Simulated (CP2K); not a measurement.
# BaO2 (I4/mmm) in CP2K: further runs, part 3 of 3

CP2K 2026.2.

### Step 6. Band structure, TB-mBJ

bao2_bands.inp reads:

```
&GLOBAL
  PROJECT bao2_bands
  RUN_TYPE ENERGY
  PRINT_LEVEL LOW
&END GLOBAL
&FORCE_EVAL
  METHOD QS
  &DFT
    BASIS_SET_FILE_NAME BASIS_MOLOPT_UZH
    POTENTIAL_FILE_NAME POTENTIAL_UZH
    &MGRID
      CUTOFF 850
      REL_CUTOFF 60
      NGRIDS 4
    &END MGRID
    &QS
      METHOD GPW
      EPS_DEFAULT 1.0E-9
    &END QS
    &KPOINTS
      SCHEME MONKHORST-PACK 10 10 10
      GAMMA_CENTERED T
      SYMMETRY T
      SYMMETRY_BACKEND SPGLIB
    &END KPOINTS
    &SCF
      SCF_GUESS ATOMIC
      EPS_SCF 1.0E-6
      MAX_SCF 100
      ADDED_MOS 12
      CHOLESKY OFF
      EPS_EIGVAL 1.0E-7
      &DIAGONALIZATION ON
        ALGORITHM STANDARD
      &END DIAGONALIZATION
      &MIXING ON
        METHOD BROYDEN_MIXING
        ALPHA 0.4
        BETA 1.5
        NBUFFER 8
      &END MIXING
      &SMEAR ON
        METHOD FERMI_DIRAC
        ELECTRONIC_TEMPERATURE 300.56
      &END SMEAR
    &END SCF
    &XC
      &XC_FUNCTIONAL
        &MGGA_X_TB09
        &END MGGA_X_TB09
        &LDA_C_PW
        &END LDA_C_PW
      &END XC_FUNCTIONAL
    &END XC
    &PRINT
      &KPOINTS ON
      &END KPOINTS
      &MULLIKEN ON
      &END MULLIKEN
      &MO ON
        ENERGIES T
        OCCUPATION_NUMBERS T
        &EACH
          QS_SCF 0
        &END EACH
        ADD_LAST NUMERIC
      &END MO
      &LOWDIN ON
      &END LOWDIN
      &HIRSHFELD ON
        SHAPE_FUNCTION DENSITY
      &END HIRSHFELD
      &BAND_STRUCTURE
        FILE_NAME bands.bs
        ADDED_MOS 4
        &KPOINT_SET
          UNITS B_VECTOR
          NPOINTS 10
          SPECIAL_POINT GAMMA 0.00000000 0.00000000 0.00000000
          SPECIAL_POINT X 0.50000000 -0.50000000 0.00000000
          SPECIAL_POINT Y 0.50000000 -0.50000000 0.15726165
          SPECIAL_POINT S 0.32863083 -0.32863083 0.32863083
          SPECIAL_POINT GAMMA 0.00000000 0.00000000 0.00000000
          SPECIAL_POINT Z 0.50000000 0.50000000 -0.50000000
          SPECIAL_POINT S1 0.67136918 0.32863083 -0.32863083
          SPECIAL_POINT N 0.50000000 0.00000000 0.00000000
          SPECIAL_POINT P 0.75000000 -0.25000000 -0.25000000
          SPECIAL_POINT Y1 0.84273835 0.15726165 -0.50000000
          SPECIAL_POINT Z 0.50000000 0.50000000 -0.50000000
        &END KPOINT_SET
        &KPOINT_SET
          UNITS B_VECTOR
          NPOINTS 10
          SPECIAL_POINT X 0.50000000 -0.50000000 0.00000000
          SPECIAL_POINT P 0.75000000 -0.25000000 -0.25000000
        &END KPOINT_SET
      &END BAND_STRUCTURE
    &END PRINT
  &END DFT
  &SUBSYS
    &CELL
      A 4.3259028849 0.0000000000 0.0000000000
      B 0.9850598415 4.2122550823 0.0000000000
      C -2.6554813632 -2.1061275412 2.6881371394
      PERIODIC XYZ
    &END CELL
    &COORD
      SCALED
      Ba  0.0000000000 0.0000000000 0.0000000000
      O   0.6093000000 0.6093000000 0.0000000000
      O   0.3907000000 0.3907000000 0.0000000000
    &END COORD
    &KIND Ba
      BASIS_SET TZVP-MOLOPT-PBE-GTH-q10
      POTENTIAL GTH-PBE-q10
    &END KIND
    &KIND O
      BASIS_SET TZVP-MOLOPT-PBE-GTH-q6
      POTENTIAL GTH-PBE-q6
    &END KIND
    &PRINT
      &ATOMIC_COORDINATES ON
      &END ATOMIC_COORDINATES
      &CELL ON
      &END CELL
    &END PRINT
  &END SUBSYS
  &PRINT
    &FORCES ON
    &END FORCES
  &END PRINT
&END FORCE_EVAL
```

Potentials or basis: POTENTIAL_UZH Ba GTH-PBE-q10, O GTH-PBE-q6; TZVP-MOLOPT-PBE-GTH basis.

Command:

```bash
$ OMP_NUM_THREADS=1 cp2k.psmp -i bao2_bands.inp -o bao2_bands.out
```

bao2_bands.out:

```text

 CP2K| version string:                                       CP2K version 2026.2
 CP2K| Input file name                                            bao2_bands.inp

 GLOBAL| Force Environment number                                              1
 GLOBAL| Basis set file name                                    BASIS_MOLOPT_UZH
 GLOBAL| Potential file name                                       POTENTIAL_UZH
 GLOBAL| MM Potential file name                                     MM_POTENTIAL
 GLOBAL| Coordinate file name                                      __STD_INPUT__
 GLOBAL| Method name                                                        CP2K
 GLOBAL| Project name                                                 bao2_bands
 GLOBAL| Run type                                                         ENERGY
 GLOBAL| FFT library                                                       FFTW3
 GLOBAL| Diagonalization library                                       ScaLAPACK
[... 7 lines left out ...]
 GLOBAL| CPU model name                          Intel(R) Xeon(R) Platinum 8488C

 CELL| Volume [angstrom^3]:                                            48.982715
 CELL| Vector a [angstrom]:       4.326     0.000     0.000   |a| =     4.325903
 CELL| Vector b [angstrom]:       0.985     4.212     0.000   |b| =     4.325903
 CELL| Vector c [angstrom]:      -2.655    -2.106     2.688   |c| =     4.325903
 CELL| Angle (b,c), alpha [degree]:                                   127.868841
 CELL| Angle (a,c), beta  [degree]:                                   127.868841
 CELL| Angle (a,b), gamma [degree]:                                    76.837597
[... 608 lines left out ...]

 !-----------------------------------------------------------------------------!
                           Hirshfeld Charges

  #Atom  Element  Kind  Ref Charge     Population                    Net charge
      1       Ba     1      10.000          9.570                         0.430
      2       O      2       6.000          6.215                        -0.215
      3       O      2       6.000          6.215                        -0.215

  Total Charge                                                           -0.000
 !-----------------------------------------------------------------------------!

 LOWDIN POPULATION ANALYSIS

 #  Atom  Element  Kind  Atomic population                           Net charge
       1     Ba       1          9.626641                              0.373359
       2     O        2          6.186680                             -0.186680
       3     O        2          6.186680                             -0.186680
 # Total charge                             22.000000                 -0.000000

 KPOINTS| Band Structure Calculation
 KPOINTS| Number of k-point sets                                               2
 KPOINTS| Number of added MOs/bands                                            4
 KPOINTS| Number of k-points in set    1                                     101
 KPOINTS| In units of b-vector [2pi/Bohr]
 KPOINTS| Special point     1       GAMMA     0.000000     0.000000     0.000000
 KPOINTS| Special point     2           X     0.500000    -0.500000     0.000000
 KPOINTS| Special point     3           Y     0.500000    -0.500000     0.157262
 KPOINTS| Special point     4           S     0.328631    -0.328631     0.328631
 KPOINTS| Special point     5       GAMMA     0.000000     0.000000     0.000000
 KPOINTS| Special point     6           Z     0.500000     0.500000    -0.500000
 KPOINTS| Special point     7          S1     0.671369     0.328631    -0.328631
 KPOINTS| Special point     8           N     0.500000     0.000000     0.000000
 KPOINTS| Special point     9           P     0.750000    -0.250000    -0.250000
 KPOINTS| Special point    10          Y1     0.842738     0.157262    -0.500000
 KPOINTS| Special point    11           Z     0.500000     0.500000    -0.500000
 KPOINTS| Number of k-points in set    2                                      11
 KPOINTS| In units of b-vector [2pi/Bohr]
 KPOINTS| Special point     1           X     0.500000    -0.500000     0.000000
 KPOINTS| Special point     2           P     0.750000    -0.250000    -0.250000

 ENERGY| Total FORCE_EVAL ( QS ) energy [hartree]            -48.064990182711114
```

bands.bs:

```text
# Set 1: 11 special points, 101 k-points, 27 bands
#  Special point 1          0.00000000     0.00000000     0.00000000  GAMMA
#  Special point 2          0.50000000    -0.50000000     0.00000000  X
#  Special point 3          0.50000000    -0.50000000     0.15726165  Y
#  Special point 4          0.32863083    -0.32863083     0.32863083  S
#  Special point 5          0.00000000     0.00000000     0.00000000  GAMMA
#  Special point 6          0.50000000     0.50000000    -0.50000000  Z
#  Special point 7          0.67136918     0.32863083    -0.32863083  S1
#  Special point 8          0.50000000     0.00000000     0.00000000  N
#  Special point 9          0.75000000    -0.25000000    -0.25000000  P
#  Special point 10         0.84273835     0.15726165    -0.50000000  Y1
#  Special point 11         0.50000000     0.50000000    -0.50000000  Z
#  Point 1      Spin 1:     0.00000000     0.00000000     0.00000000       0.00990099
#   Band    Energy [eV]     Occupation
       1   -19.95982537     2.00000000
       2   -15.05951795     2.00000000
       3    -8.87190146     2.00000000
       4    -4.71209440     2.00000000
       5    -4.71208847     2.00000000
       6    -4.70692042     2.00000000
[... 19 lines left out ...]
      26    30.19891375     0.00000000
      27    30.20565762     0.00000000
#  Point 2      Spin 1:     0.05000000    -0.05000000     0.00000000       0.00990099
[... 1418 lines left out ...]
      26    27.15295411     0.00000000
      27    27.33169310     0.00000000
#  Point 51     Spin 1:     0.50000000     0.50000000    -0.50000000       0.00990099
#   Band    Energy [eV]     Occupation
       1   -19.73372033     2.00000000
       2   -15.22713834     2.00000000
       3    -9.90594222     2.00000000
```

Run time: 11 min. Hardware: 1 thread of Intel Xeon Platinum 8488C (Sapphire Rapids), shared host; peak memory 0.65 GiB.

What came out:

| Property | Result |
| --- | --- |
| Band gap on the k mesh | 2.68 eV, direct |
| Band gap along the path | 2.68 eV, direct |
| Mulliken charges | Ba +1.69; O -0.84 e |
| Hirshfeld charges | Ba +0.43; O -0.21 e |

Levels at the corners of the path, in eV from the valence-band top:
```tsv
point	band 8	band 9	band 10	band 11	band 12	band 13	band 14	band 15
Γ	-3.58	-3.58	-1.17	-1.17	3.79	5.33	6.55	7.60
X	-3.20	-3.18	-2.21	-0.24	6.19	6.92	6.98	8.34
Y	-4.09	-3.30	-1.50	-0.18	5.96	6.59	7.30	7.82
S	-4.45	-4.39	-0.26	-0.19	5.03	5.56	6.41	8.04
Γ	-3.58	-3.58	-1.17	-1.17	3.79	5.33	6.55	7.60
Z	-3.54	-3.54	0.00	0.00	2.68	5.56	6.49	8.32
S1	-4.45	-4.39	-0.26	-0.19	5.03	5.56	6.41	8.04
N	-4.69	-4.47	-0.44	-0.36	3.91	5.61	6.55	7.55
P	-3.26	-3.26	-1.16	-1.16	4.41	7.01	7.06	7.06
Y1	-4.09	-3.30	-1.50	-0.18	5.96	6.59	7.30	7.82
Z	-3.54	-3.54	0.00	0.00	2.68	5.56	6.49	8.32
X	-3.20	-3.18	-2.21	-0.24	6.19	6.92	6.98	8.34
P	-3.26	-3.26	-1.16	-1.16	4.41	7.01	7.06	7.06
```

Caveat: Mulliken charges move with the basis; this is a model potential without an energy functional, so only levels have meaning; the potentials were made for another functional, which shifts forces and pressure; spin-orbit coupling is left out, which moves the levels of the heavy elements; the basis of atomic orbitals isn't converged, which shifts pressures, moduli and gaps.

### Step 7. The runs side by side

```tsv
level	potentials or basis	smearing	EPS_DEFAULT	NGRIDS	points a segment of the path (NPOINTS)	bands added on the path	CUTOFF of the grids	gap on the mesh (eV)	pressure (GPa)	largest force (eV/Å)
PBE	POTENTIAL_UZH Ba GTH-PBE-q10, O GTH-PBE-q6; TZVP-MOLOPT-PBE-GTH basis	fermi-dirac 0.05 eV	1.0E-9	4	8	6	600 Ry	2.19	4.9	0.45
LDA	GTH_POTENTIALS Ba GTH-PADE-q10, O GTH-PADE-q6; TZVP-MOLOPT-PBE-GTH basis	fermi-dirac 0.05 eV	1.0E-9	5	8	6	600 Ry	1.97	-3.4	0.15
PBEsol	POTENTIAL_UZH Ba GTH-PBE-q10, O GTH-PBE-q6; TZVP-MOLOPT-PBE-GTH basis	fermi-dirac 0.01 eV	1.0E-10	4	6	4	600 Ry	1.99	0.7	0.19
r2SCAN	POTENTIAL_UZH Ba GTH-SCAN-q10, O GTH-SCAN-q6; TZVP-MOLOPT-SCAN-GTH basis	fermi-dirac 0.05 eV	1.0E-9	4	8	4	850 Ry	2.69	4.3	0.24
TB-mBJ	POTENTIAL_UZH Ba GTH-PBE-q10, O GTH-PBE-q6; TZVP-MOLOPT-PBE-GTH basis	fermi-dirac 0.0259 eV	1.0E-9	4	10	4	850 Ry	2.68	-	-
```

Alike in all rows: task band structure; no spin polarisation; cell as given; k mesh 10 × 10 × 10.

Caveats: spin-orbit coupling is left out, which moves the levels of the heavy elements; the basis of atomic orbitals isn't converged, which shifts pressures, moduli and gaps; the potentials were made for another functional, which shifts forces and pressure (some runs); this is a model potential without an energy functional, so only levels have meaning (some runs).

Absolute energies hang on the potentials; compare differences alone.
